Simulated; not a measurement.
**InPH₄O₆, one structure, two calculations**

Cell: a measured structure from the Crystallography Open Database (COD), its atoms then relaxed with PBE in this cell.

```cif
data_InPH4O6
_symmetry_space_group_name_H-M 'P2_1/c'
_symmetry_Int_Tables_number 14
_cell_length_a 5.4508
_cell_length_b 10.2229
_cell_length_c 10.2997
_cell_angle_alpha 90.000
_cell_angle_beta 120.440
_cell_angle_gamma 90.000
loop_
_atom_site_label
_atom_site_type_symbol
_atom_site_symmetry_multiplicity
_atom_site_Wyckoff_symbol
_atom_site_fract_x
_atom_site_fract_y
_atom_site_fract_z
In In 4 e 0.8843 0.6734 0.2936
H5 H 4 e 0.0953 0.4612 0.2522
H9 H 4 e 0.3753 0.5479 0.3019
H13 H 4 e 0.6283 0.6553 0.9770
H17 H 4 e 0.4055 0.6820 0.0307
P P 4 e 0.2701 0.8563 0.1761
O25 O 4 e 0.0599 0.8371 0.2345
O29 O 4 e 0.1665 0.7820 0.0251
O33 O 4 e 0.5663 0.8009 0.2945
O37 O 4 e 0.2929 0.0054 0.1531
O41 O 4 e 0.1637 0.5524 0.2518
O45 O 4 e 0.5853 0.6341 0.0574
```

One atom of each set is listed.

First run. Method: Kohn–Sham DFT, PBE, plane waves and PAW, scalar-relativistic, 420 eV cutoff, Γ-centred 5×3×3 k-points, Fermi–Dirac smearing 0.02 eV.

| site | V_zz (10²¹ V/m²) | η |
| --- | --- | --- |
| In | -2.70 | 0.53 |
| H5 | 2.67 | 0.18 |
| H9 | 2.96 | 0.13 |
| H13 | 3.20 | 0.11 |
| H17 | 2.81 | 0.17 |
| P | -0.24 | 0.12 |
| O25 | 10.39 | 0.43 |
| O29 | 10.25 | 0.46 |
| O33 | 10.27 | 0.43 |
| O37 | 10.04 | 0.54 |
| O41 | -12.16 | 0.61 |
| O45 | -12.74 | 0.62 |

Second run. The same atoms and settings, except that the functional is r2SCAN and the cutoff is 500 eV.

(1) Given the first result, estimate the second.

Results:

(1) 

```
site    V_zz     η  change of V_zz
  In   -2.64  0.54           +0.06
  H5    2.56  0.19           -0.11
  H9    2.86  0.14           -0.10
 H13    3.10  0.11           -0.10
 H17    2.71  0.17           -0.10
   P   -0.28  0.26           -0.04
 O25   10.48  0.40           +0.09
 O29   10.32  0.42           +0.07
 O33   10.35  0.39           +0.08
 O37   10.16  0.51           +0.12
 O41  -12.29  0.64           -0.13
 O45  -13.00  0.64           -0.26
```

The largest change of V_zz is on O45, from -12.74 to -13.00. In per cent, |V_zz| changes by -2 on In, -4 to -3 on H, +1 to +2 on O (all sites that start above 0.5).

Without spin–orbit coupling (the program notes it for In) the gradients can shift by some per cent, and by up to a factor of two, as the program warns. The lattice is static: at room temperature water may turn and average the couplings of its hydrogen. The database positions were far from equilibrium, so the relaxed structure may not be the compound's real one.
For the second run: The largest force is 0.5 eV/Å, so the atoms aren't at the calculated equilibrium and relaxing them would move these values.

Of two timed runs behind this (inputs of 48 atoms), the shorter took 45 s of wall time and the longer 2.3 min, on 4 threads of Intel Xeon 6975P-C (Granite Rapids). Launch command: `dft run input.yaml --threads 4 --pin off --max-ram 8192MiB --backend cpu --events-out ev --progress --plain --runs-dir out`. The hosts were shared, so the times are rough. The program was a development build.
